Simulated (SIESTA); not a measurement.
# SnSb (Fm-3m) in SIESTA: equation of state, part 2 of 2

SIESTA 5.4.2. The steps go on from the part before.

## Step 5: Single point, PBE, 29.37 Å³/atom

File SnSb.fdf:

```
SystemName                      SnSb
SystemLabel                     SnSb
NumberOfSpecies                 2
NumberOfAtoms                   2
%block ChemicalSpeciesLabel
  1  51 Sb
  2  50 Sn
%endblock ChemicalSpeciesLabel

LatticeConstant                 1.0 Ang
%block LatticeVectors
     0.0000000000     3.0852986048     3.0852986048
     3.0852986048     0.0000000000     3.0852986048
     3.0852986048     3.0852986048     0.0000000000
%endblock LatticeVectors
AtomicCoordinatesFormat         Ang
%block AtomicCoordinatesAndAtomicSpecies
     3.0852986048     3.0852986048     3.0852986048  1
     0.0000000000     0.0000000000     0.0000000000  2
%endblock AtomicCoordinatesAndAtomicSpecies

%block kgrid.MonkhorstPack
    8   0   0  0.0
    0   8   0  0.0
    0   0   8  0.0
%endblock kgrid.MonkhorstPack
XC.Functional                   GGA
XC.Authors                      PBE
PAO.BasisSize                   DZP
PAO.EnergyShift                 0.002 Ry
Mesh.Cutoff                     500 Ry
OccupationFunction              FD
ElectronicTemperature           0.05 eV
MaxSCFIterations                120
SCF.MustConverge                false
SCF.Mixer.Method                Pulay
SCF.Mixer.Weight                0.25
SCF.Mixer.History               8
SCF.DM.Tolerance                5.0e-05
SCF.H.Tolerance                 1.0e-03 eV
WriteForces                     true
Charge.Mulliken                 end
```

Potentials or basis: PseudoDojo 0.4 standard (PBE files), DZP (energy shift 0.002 Ry).

The run is started by

```console
siesta SnSb.fdf > SnSb.out 2>&1
```

SnSb.out:

```text
Version         : 5.4.2

[... 6 lines left out ...]
 NOTE: Please see the manual for full details and compatibility measures.

reinit: Reading from file SnSb.fdf

reinit: -----------------------------------------------------------------------
reinit: System Name: SnSb
reinit: -----------------------------------------------------------------------
reinit: System Label: SnSb
reinit: -----------------------------------------------------------------------

initatom: Reading input for the pseudopotentials and atomic orbitals ----------
Species number:   1 Atomic number:   51 Label: Sb
Species number:   2 Atomic number:   50 Label: Sn

Ground state valence configuration (from tables):   5s02  5p03  5d00  4f00
Ground state valence configuration (from tables):   5s02  5p02  5d00  4f00

---- Processing specs for species: Sb
Reading pseudopotential information in PSML from:
  Sb.psml
PSML file version: 1.1
Using libxc ids:  101 130
GGA--PBE XC_GGA_X_PBE--XC_GGA_C_PBE pb
Semicore shell(s) with 10 electrons included in the valence for Sb

---- Processing specs for species: Sn
Reading pseudopotential information in PSML from:
  Sn.psml
PSML file version: 1.1
[... 659 lines left out ...]

siesta: Pressure (static):
siesta:                Solid            Molecule  Units
siesta:           0.00013175          0.00013175  Ry/Bohr**3
siesta:           0.01209710          0.01209710  eV/Ang**3
siesta:          19.38169109         19.38169109  kBar

Basis Enthalpy Calculation:
    Basis Pressure for species 1(Sb) :      0.2000000 GPa
    Basis Pressure for species 2(Sn) :      0.2000000 GPa

    Orbital volume contribution        =           2.955606 eV
    (Free)E + p_basis*V_orbitals       =       -4615.863385 eV
    (Free)Eharris+ p_basis*V_orbitals  =       -4615.863385 eV

mulliken: Atomic and Orbital Populations:

Species: Sb
Atom  Qatom  Qorb
               5s      5s      5py     5pz     5px     5py     5pz     5px
               4dxy    4dyz    4dz2    4dxz    4dx2-y2 5dxy    5dyz    5dz2
               5dxz    5dx2-y2
   1 14.963   1.816   0.022   0.462   0.462   0.462   0.389   0.389   0.389
              2.002   2.002   2.000   2.002   2.000   0.065   0.065   0.186

              0.065   0.186

Species: Sn
Atom  Qatom  Qorb
               5s      5s      5py     5pz     5px     5py     5pz     5px
               4dxy    4dyz    4dz2    4dxz    4dx2-y2 5dxy    5dyz    5dz2
               5dxz    5dx2-y2
   2 14.037   1.608   0.073   0.212   0.212   0.212   0.323   0.323   0.323
              1.998   1.998   1.997   1.998   1.997   0.117   0.117   0.207

              0.117   0.207

mulliken: Qtot =       29.000

Mulliken Atomic Populations:
Atom #   charge [q] valence [e]  Species
     1     0.036999   14.963001  Sb
     2    -0.036999   14.036999  Sn
 Total    -0.000000

Job completed
```

It took 37 s on 1 thread of Arm Neoverse V1, shared host; peak memory 0.24 GiB.

Results:

```yaml
Free_energy: -4618.8190 eV
Pressure: 1.9 GPa
Band_gap_on_the_k_mesh: none (metal or under the smearing width)
```

Caveat: semicore shells carry a single zeta, which can move pressures by several GPa and volumes by a few percent; the basis of atomic orbitals isn't converged, which shifts pressures, moduli and gaps.

## Step 6: Single point, PBE, 29.95 Å³/atom

Changes to SnSb.fdf since step 5:

```diff
@@ -11,5 +11,5 @@
 %block LatticeVectors
-     0.0000000000     3.0852986048     3.0852986048
-     3.0852986048     0.0000000000     3.0852986048
-     3.0852986048     3.0852986048     0.0000000000
+     0.0000000000     3.1053335727     3.1053335727
+     3.1053335727     0.0000000000     3.1053335727
+     3.1053335727     3.1053335727     0.0000000000
 %endblock LatticeVectors
@@ -17,3 +17,3 @@
 %block AtomicCoordinatesAndAtomicSpecies
-     3.0852986048     3.0852986048     3.0852986048  1
+     3.1053335727     3.1053335727     3.1053335727  1
      0.0000000000     0.0000000000     0.0000000000  2
```

Potentials or basis: PseudoDojo 0.4 standard (PBE files), DZP (energy shift 0.002 Ry).

The run is started by

```console
siesta < SnSb.fdf > SnSb.out 2>&1
```

Run time: 39 s. Hardware: 1 thread of Arm Neoverse V1, shared host; peak memory 0.25 GiB.

It converged, with:

* Free energy: -4618.8276 eV
* Pressure: 0.9 GPa
* Band gap on the k mesh: none (metal or under the smearing width)

Caveat: semicore shells carry a single zeta, which can move pressures by several GPa and volumes by a few percent; the basis of atomic orbitals isn't converged, which shifts pressures, moduli and gaps.

## Step 7: Single point, PBE, 30.52 Å³/atom

Changes to SnSb.fdf since step 6:

```diff
@@ -11,5 +11,5 @@
 %block LatticeVectors
-     0.0000000000     3.1053335727     3.1053335727
-     3.1053335727     0.0000000000     3.1053335727
-     3.1053335727     3.1053335727     0.0000000000
+     0.0000000000     3.1251133007     3.1251133007
+     3.1251133007     0.0000000000     3.1251133007
+     3.1251133007     3.1251133007     0.0000000000
 %endblock LatticeVectors
@@ -17,3 +17,3 @@
 %block AtomicCoordinatesAndAtomicSpecies
-     3.1053335727     3.1053335727     3.1053335727  1
+     3.1251133007     3.1251133007     3.1251133007  1
      0.0000000000     0.0000000000     0.0000000000  2
```

The run is started by

```console
siesta SnSb.fdf > SnSb.out 2>&1
```

Wall time 37 s (1 thread of Arm Neoverse V1, shared host); peak memory 0.25 GiB.

Results (log left out):

| Quantity | Value |
| --- | --- |
| Free energy | -4618.8302 eV |
| Pressure | -0.1 GPa |
| Band gap on the k mesh | none (metal or under the smearing width) |

Caveat: semicore shells carry a single zeta, which can move pressures by several GPa and volumes by a few percent; the basis of atomic orbitals isn't converged, which shifts pressures, moduli and gaps.

## Step 8: Equation of state, PBE

Potentials or basis: PseudoDojo 0.4 standard (PBE files), DZP (energy shift 0.002 Ry).

This step only gathers the single runs of the series.

Results:

```yaml
Equilibrium_volume: "30.41 Å³/atom (rough: see the caveat)"
Bulk_modulus: 49 GPa (rough)
```

Energy against volume, from the lowest point:
```tsv
volume (Å³/atom)	energy (meV/atom)
27.066	70.47
27.642	46.37
28.217	27.93
28.793	14.58
29.369	5.63
29.945	1.34
30.521	0.00
```

Caveat: the minimum lies near or beyond the end of the volumes run; semicore shells carry a single zeta, which can move pressures by several GPa and volumes by a few percent; the basis of atomic orbitals isn't converged, which shifts pressures, moduli and gaps.
